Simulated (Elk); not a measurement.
# Bi2Te3 (Tellurobismuthite) (R-3m) in Elk: band structure with PBE

Aim: the band structure of Bi2Te3 (Tellurobismuthite) with PBE.

Everything below comes from runs of Elk 11.2.3 (patched build). Logs are shortened: lines on timing, memory, paths and dates and some standing lists are left out, and cuts for length are marked.

**Measured values to compare with.**

“Vacancy and Antisite-Induced Ferromagnetism in Liquid-Phase Exfoliated Bi2Te3”, 2024, arxiv:2412.10539 quotes, for a bulk crystal of Bi2Te3: band gap 0.17 eV.

How close the calculation comes is told below.

## 1. The crystal as given

Symmetry: R-3m, No. 166, trigonal system. Conventional cell: a = 4.386 Å, b = 4.386 Å, c = 30.497 Å, α = 90.00°, β = 90.00°, γ = 120.00°. Around Bi (site symmetry 3m) lie 6 Te at 3.07 to 3.25 Å. Te (site symmetry 3m) has 3 Bi at 3.07 Å as nearest neighbours. Around Te (site symmetry -3m) lie 6 Bi at 3.25 Å.

## 2. Band structure, PBE

Input file elk.in:

```
tasks
  0
  21

xctype
  20

rgkmax
  8.0

gmaxvr
  14.0

lmaxapw
  10

lmaxo
  10

nrmtscf
  1.5

nempty
  8

epspot
  1e-06

epsengy
  1e-05

maxscl
  120

stype
  3

swidth
  0.001837466

tforce
  .true.

plot1d
  3 80
  0.0 0.0 0.0
  0.5 0.0 0.0
  0.5 0.1770083925 -0.1770083925

sppath
  './'

avec
  4.14416939130 2.39263731357 19.21032587430
  -4.14416939130 2.39263731357 19.21032587430
  0.00000000000 -4.78527462734 19.21032587430

atoms
  2
  'Bi.in'
  2
  0.6000000000 0.6000000000 0.6000000000   0.000 0.000 0.000
  0.4000000000 0.4000000000 0.4000000000   0.000 0.000 0.000
  'Te.in'
  3
  0.7905000000 0.7905000000 0.7905000000   0.000 0.000 0.000
  0.2095000000 0.2095000000 0.2095000000   0.000 0.000 0.000
  0.0000000000 0.0000000000 0.0000000000   0.000 0.000 0.000

ngridk
  7 7 7
```

Input file Bi.in:

```
 'Bi'                                       : spsymb
 'bismuth'                                  : spname
  -83.0000                                  : spzn
   380947.9285                              : spmass
  0.219529E-06    2.8000    49.7254    700    : rminsp, rmt, rmaxsp, nrmt
  24                                        : nstsp
   1   0   1   2.00000  T                   : nsp, lsp, ksp, occsp, spcore
   2   0   1   2.00000  T
   2   1   1   2.00000  T
   2   1   2   4.00000  T
   3   0   1   2.00000  T
   3   1   1   2.00000  T
   3   1   2   4.00000  T
   3   2   2   4.00000  T
   3   2   3   6.00000  T
   4   0   1   2.00000  T
   4   1   1   2.00000  T
   4   1   2   4.00000  T
   4   2   2   4.00000  T
   4   2   3   6.00000  T
   4   3   3   6.00000  T
   4   3   4   8.00000  T
   5   0   1   2.00000  T
   5   1   1   2.00000  T
   5   1   2   4.00000  T
   5   2   2   4.00000  F
   5   2   3   6.00000  F
   6   0   1   2.00000  F
   6   1   1   1.00000  F
   6   1   2   2.00000  F
   1                                        : apword
    0.1500   0  F                           : apwe0, apwdm, apwve
   0                                        : nlx
   5                                        : nlorb
   0   2                                    : lorbl, lorbord
    0.1500   0  F                           : lorbe0, lorbdm, lorbve
    0.1500   1  F
   1   2                                    : lorbl, lorbord
    0.1500   0  F                           : lorbe0, lorbdm, lorbve
    0.1500   1  F
   2   2                                    : lorbl, lorbord
    0.1500   0  F                           : lorbe0, lorbdm, lorbve
    0.1500   1  F
   2   2                                    : lorbl, lorbord
    0.1500   0  F                           : lorbe0, lorbdm, lorbve
   -0.9498   0  T
   0   2                                    : lorbl, lorbord
    0.1500   0  F                           : lorbe0, lorbdm, lorbve
   -0.5393   0  T
```

Input file Te.in:

```
 'Te'                                       : spsymb
 'tellurium'                                : spname
  -52.0000                                  : spzn
   232600.5708                              : spmass
  0.277350E-06    2.6000    40.9670    600    : rminsp, rmt, rmaxsp, nrmt
  17                                        : nstsp
   1   0   1   2.00000  T                   : nsp, lsp, ksp, occsp, spcore
   2   0   1   2.00000  T
   2   1   1   2.00000  T
   2   1   2   4.00000  T
   3   0   1   2.00000  T
   3   1   1   2.00000  T
   3   1   2   4.00000  T
   3   2   2   4.00000  T
   3   2   3   6.00000  T
   4   0   1   2.00000  T
   4   1   1   2.00000  T
   4   1   2   4.00000  T
   4   2   2   4.00000  F
   4   2   3   6.00000  F
   5   0   1   2.00000  F
   5   1   1   2.00000  F
   5   1   2   2.00000  F
   1                                        : apword
    0.1500   0  F                           : apwe0, apwdm, apwve
   0                                        : nlx
   5                                        : nlorb
   0   2                                    : lorbl, lorbord
    0.1500   0  F                           : lorbe0, lorbdm, lorbve
    0.1500   1  F
   1   2                                    : lorbl, lorbord
    0.1500   0  F                           : lorbe0, lorbdm, lorbve
    0.1500   1  F
   2   2                                    : lorbl, lorbord
    0.1500   0  F                           : lorbe0, lorbdm, lorbve
    0.1500   1  F
   2   2                                    : lorbl, lorbord
    0.1500   0  F                           : lorbe0, lorbdm, lorbve
   -1.5022   0  T
   0   2                                    : lorbl, lorbord
    0.1500   0  F                           : lorbe0, lorbdm, lorbve
   -0.5594   0  T
```

Potentials or basis: APW+lo.

The run is started by

```bash
$ OMP_NUM_THREADS=8 elk
```

INFO.OUT:

```text
┌─────────────────────────┐
│ Elk code version 11.2.3 │
└─────────────────────────┘

All units are atomic (Hartree, Bohr, etc.)

┌─────────────────────────────────────────────────┐
│ Ground-state run starting from atomic densities │
└─────────────────────────────────────────────────┘

Lattice vectors :
   4.144169391       2.392637314       19.21032587
  -4.144169391       2.392637314       19.21032587
   0.000000000      -4.785274627       19.21032587

Reciprocal lattice vectors :
  0.7580753480      0.4376750062      0.1090244443
 -0.7580753480      0.4376750062      0.1090244443
 -0.8116614633E-17 -0.8753500125      0.1090244443

Unit cell volume      :    1142.879263
Brillouin zone volume :   0.2170397360

Muffin-tin inner radius fraction :   0.1000000000E-01

Nuclei treated as point charges

Species : 1 (Bi)
 parameters loaded from : Bi.in
 name : bismuth
 nuclear charge    :   -83.00000000
 electronic charge :    83.00000000
 atomic mass :    380947.9285
 muffin-tin radius :    2.800000000
 number of radial points in muffin-tin :   1049
 inner part over the whole radius :   0.9974849821E-02
 number on inner part of muffin-tin    :    761
 approximate nuclear radius :   0.1052171418E-03
 number of mesh points to nuclear radius :    412
 atomic positions (lattice), magnetic fields (Cartesian) :
  1 :   0.10000000  0.10000000  0.10000000    0.00000000  0.00000000  0.00000000
  2 :  -0.10000000 -0.10000000 -0.10000000    0.00000000  0.00000000  0.00000000

Species : 2 (Te)
 parameters loaded from : Te.in
 name : tellurium
 nuclear charge    :   -52.00000000
 electronic charge :    52.00000000
 atomic mass :    232600.5708
 muffin-tin radius :    2.600000000
 number of radial points in muffin-tin :    897
 inner part over the whole radius :   0.9944717976E-02
 number on inner part of muffin-tin    :    646
 approximate nuclear radius :   0.8944870508E-04
 number of mesh points to nuclear radius :    338
 atomic positions (lattice), magnetic fields (Cartesian) :
  1 :   0.29050000  0.29050000  0.29050000    0.00000000  0.00000000  0.00000000
  2 :  -0.29050000 -0.29050000 -0.29050000    0.00000000  0.00000000  0.00000000
  3 :   0.50000000  0.50000000  0.50000000    0.00000000  0.00000000  0.00000000

Total number of atoms per unit cell :    5
Total muffin-tin volume :    404.7711751
 ratio of muffin-tin to unit cell volume :   0.3541679234

Spin treatment :
 spin-unpolarised

Number of Bravais lattice symmetries :   12
Number of crystal symmetries         :   12
Crystal has inversion symmetry
Real symmetric eigensolver will be used

k-point grid :      7     7     7
k-point offset :    0.000000000       0.000000000       0.000000000
k-point set is reduced with full crystal symmetry group
Total number of k-points :       44

Muffin-tin radius times maximum |G+k| :    8.000000000
 using average radius
Maximum |G+k| for APW functions       :    2.985074627
Maximum (1/2)|G+k|²                   :    4.455335264
Maximum |G| for potential and density :    14.00000000
Constant for pseudocharge density :   10
 order of it for each species :   17  17
 order of it for pair densities of each species (exact exchange by exxq0 0: 21) :   14  12
Radial integration step length :    1

G-vector grid sizes :     90    90    90
Number of G-vectors :    53023

Maximum angular momentum used for
 APW functions            :   10
[... 48 lines left out ...]
 nuclear-nuclear             :     -4853.3417626699
 electron-nuclear            :     -149466.45442286
 Madelung                    :     -79548.409730001
 xc potential                :     -1760.6492647650
 exchange                    :     -1307.2054753636
 correlation                 :     -18.685691867410
 electron entropic           :    -0.23179120427768E-05
 total energy                :     -63555.514736696
[... 11 lines left out ...]
 valence                     :    78.00000000
 interstitial                :    10.25720057
 muffin-tins (core leakage)
  species : 1 (Bi)
   atom 1                    :    80.88735312     (  0.6930100924E-03)
   atom 2                    :    80.88735312     (  0.6930100924E-03)
  species : 2 (Te)
   atom 1                    :    49.96972271     (  0.4011382748E-03)
   atom 2                    :    49.96972271     (  0.4011382748E-03)
   atom 3                    :    50.02864778     (  0.4019864136E-03)
 total in muffin-tins        :    311.7427994
 total calculated charge     :    321.9974097
 total charge                :    322.0000000
 error                       :   0.2590282094E-02

┌─────────────────┐
│ Loop number : 2 │
└─────────────────┘

Energies :
 Fermi                       :     0.87401019879560E-01
 sum of occupied eigenvalues :     -39178.412263923
 electron kinetic            :      72055.106763899
 core electron kinetic       :      71258.913615342
 Coulomb                     :     -134285.23778811
 Coulomb potential           :     -109473.36127496
 nuclear-nuclear             :     -4853.3417626699
 electron-nuclear            :     -149466.73906790
 Madelung                    :     -79548.557150634
 xc potential                :     -1760.1577528599
 exchange                    :     -1307.2072408630
 correlation                 :     -18.685780296946
 electron entropic           :    -0.24505106678612E-05
 total energy                :     -63556.024047826
[... 11 lines left out ...]
 valence                     :    78.00000000
 interstitial                :    10.25608072
 muffin-tins (core leakage)
  species : 1 (Bi)
   atom 1                    :    80.89233167     (  0.6924502791E-03)
   atom 2                    :    80.89233167     (  0.6924502791E-03)
  species : 2 (Te)
   atom 1                    :    49.96532623     (  0.4011374064E-03)
   atom 2                    :    49.96532623     (  0.4011374064E-03)
   atom 3                    :    50.02860348     (  0.4020042245E-03)
 total in muffin-tins        :    311.7439193
 total calculated charge     :    321.9974108
 total charge                :    322.0000000
 error                       :   0.2589181062E-02

RMS change in Kohn-Sham potential (target) :   0.1184450422     (  0.1000000000E-05)
Absolute change in total energy (target)   :   0.5093111299     (  0.1000000000E-04)

[... 15 loops left out; their totals and residuals stand in TOTENERGY.OUT and RMSDVS.OUT ...]

┌──────────────────┐
│ Loop number : 18 │
└──────────────────┘

Energies :
 Fermi                       :     0.21398440327369
 sum of occupied eigenvalues :     -39140.540639639
 electron kinetic            :      72056.474959609
 core electron kinetic       :      71256.231030110
 Coulomb                     :     -134284.37628621
 Coulomb potential           :     -109463.31424244
 nuclear-nuclear             :     -4853.3417626699
 electron-nuclear            :     -149474.02997925
 Madelung                    :     -79552.719164987
 xc potential                :     -1733.7013568101
 exchange                    :     -1307.2937359334
 correlation                 :     -18.687545154033
 electron entropic           :    -0.64550169593254E-05
 total energy                :     -63553.882614140
[... 11 lines left out ...]
 valence                     :    78.00000000
 interstitial                :    10.09317633
 muffin-tins (core leakage)
  species : 1 (Bi)
   atom 1                    :    81.06924066     (  0.6666501971E-03)
   atom 2                    :    81.06924066     (  0.6666501971E-03)
  species : 2 (Te)
   atom 1                    :    49.90408854     (  0.3969588745E-03)
   atom 2                    :    49.90408854     (  0.3969588745E-03)
   atom 3                    :    49.96016527     (  0.3988264542E-03)
 total in muffin-tins        :    311.9068237
 total calculated charge     :    321.9974739
 total charge                :    322.0000000
 error                       :   0.2526077301E-02

RMS change in Kohn-Sham potential (target) :   0.3229568043E-07 (  0.1000000000E-05)
Absolute change in total energy (target)   :   0.9327326552E-05 (  0.1000000000E-04)

Convergence targets achieved

┌──────────────────┐
│ Loop number : 19 │
└──────────────────┘

Energies :
 Fermi                       :     0.21398440730583
 sum of occupied eigenvalues :     -39140.540637703
 electron kinetic            :      72056.474957729
 core electron kinetic       :      71256.231028615
 Coulomb                     :     -134284.37628546
 Coulomb potential           :     -109463.31424370
 nuclear-nuclear             :     -4853.3417626699
 electron-nuclear            :     -149474.02997629
 Madelung                    :     -79552.719163608
 xc potential                :     -1733.7013517367
 exchange                    :     -1307.2937359257
 correlation                 :     -18.687545154688
 electron entropic           :    -0.64550141727897E-05
 total energy                :     -63553.882615262
[... 11 lines left out ...]
 valence                     :    78.00000000
 interstitial                :    10.09317631
 muffin-tins (core leakage)
  species : 1 (Bi)
   atom 1                    :    81.06924063     (  0.6666501952E-03)
   atom 2                    :    81.06924063     (  0.6666501952E-03)
  species : 2 (Te)
   atom 1                    :    49.90408861     (  0.3969588738E-03)
   atom 2                    :    49.90408861     (  0.3969588738E-03)
   atom 3                    :    49.96016520     (  0.3988264546E-03)
 total in muffin-tins        :    311.9068237
 total calculated charge     :    321.9974739
 total charge                :    322.0000000
 error                       :   0.2526077297E-02

┌──────────────────────────────┐
│ Self-consistent loop stopped │
└──────────────────────────────┘

Warning : core states of species 1 leak from the muffin-tin :   0.6666501952E-03

Warning : core states of species 2 leak from the muffin-tin :   0.3988264546E-03

Wrote STATE.OUT

Warning : forces can be off the total's slope at a low rgkmax or by a GGA

Forces :
 species :    1 (Bi)
  atom :    1
   Hellmann-Feynman          :     0.00000000   -0.00000000    0.19455033
   IBS                       :    -0.00000000    0.00000000   -0.19452061
   total force               :     0.00000000   -0.00000000    0.00002972
   total magnitude           :     0.00002972
  atom :    2
   Hellmann-Feynman          :    -0.00000000    0.00000000   -0.19455033
   IBS                       :     0.00000000   -0.00000000    0.19452061
   total force               :    -0.00000000    0.00000000   -0.00002972
   total magnitude           :     0.00002972
 species :    2 (Te)
  atom :    1
   Hellmann-Feynman          :     0.00000000   -0.00000000    0.53693275
   IBS                       :    -0.00000000    0.00000000   -0.53689160
   total force               :     0.00000000   -0.00000000    0.00004115
   total magnitude           :     0.00004115
  atom :    2
   Hellmann-Feynman          :    -0.00000000    0.00000000   -0.53693275
   IBS                       :     0.00000000   -0.00000000    0.53689160
   total force               :    -0.00000000    0.00000000   -0.00004115
   total magnitude           :     0.00004115
  atom :    3
   Hellmann-Feynman          :     0.00000000    0.00000000   -0.00000000
   IBS                       :    -0.00000000    0.00000000    0.00000000
   total force               :    -0.00000000    0.00000000    0.00000000
   total magnitude           :     0.00000000
```

Run time: 2.7 min. Hardware: 8 threads of Intel Xeon at 2.70GHz, shared host; peak memory 1.1 GiB.

What came out:

| Quantity | Value |
| --- | --- |
| Free energy | -1729389.2473 eV |
| Band gap on the k mesh | 0.28 eV, direct |
| Band gap along the path | 0.28 eV, direct |

Forces in eV/Å, atoms in the order of the input:
```
Bi   0.000  0.000  0.002
Bi   0.000  0.000 -0.002
Te   0.000  0.000  0.002
Te   0.000  0.000 -0.002
Te   0.000  0.000  0.000
```

Levels at the corners of the path, in eV from the valence-band top:
```
point  band 35  band 36  band 37  band 38  band 39  band 40  band 41  band 42  band 43  band 44
    Γ    -1.72    -1.72    -0.88    -0.88     0.00     0.28     0.64     0.64     1.96     2.10
    L    -3.16    -2.92    -2.42    -0.93    -0.51     0.57     1.05     2.74     2.78     3.33
   B1    -3.46    -2.57    -1.96    -0.99    -0.79     1.19     1.45     2.52     3.23     4.20
```

Caveat: spin-orbit coupling is left out, which as a rule narrows the gap of such compounds by several tenths of an eV; forces at this basis size can be off by some per cent; some core charge leaks from the spheres.

## 3. How close it comes

Step 2. Against the measured gap of Bi2Te3, 0.17 eV (quoted in “Vacancy and Antisite-Induced Ferromagnetism in Liquid-Phase Exfoliated Bi2Te3”, 2024, arxiv:2412.10539), the calculated 0.28 eV is off by +0.11 eV. Spin-orbit coupling on Bi, Te is left out. The value is that of PBE, without temperature or zero-point motion.
